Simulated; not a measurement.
Re:

```
CELL_PARAMETERS angstrom
2.76639 0.00000 0.00000
-1.38319 2.39576 0.00000
0.00000 0.00000 8.93885
ATOMIC_POSITIONS crystal
Re 0.66667 0.33333 0.75000
Re 0.00000 0.00000 0.50000
Re 0.33333 0.66667 0.25000
Re 0.00000 0.00000 0.00000
```

Base run:

* Program: an electronic-structure code
* Functional: LDA
* Potentials or basis: all-electron LAPW, scalar-relativistic
* Cutoff: 257 eV
* Density cutoff: 1030 eV
* Basis error allowed: 0.002 eV/atom
* k mesh: 11 × 11 × 3
* Occupations: fermi-dirac, width 0.05 eV
* Spin: no spin polarisation

Its results: pressure -12.5 GPa.

Task: After a change of settings the same cell gave: pressure -6.7 GPa. Which change was it?
A. functional from LDA to PBE
B. functional from LDA to r2SCAN
C. functional from LDA to PBEsol

Result: C.

PBEsol binds less tightly than LDA, so the same cell stands under more pressure.

Not every run made on this cell is shown here.

Run times: 6 timed runs behind this (inputs of 4 atoms) took 13 s to 2.1 min of wall time each (median 47 s), on 2 threads of various AMD EPYC, Arm Neoverse and Intel Xeon processors. The hosts were shared, so the times are rough. The program was a development build.
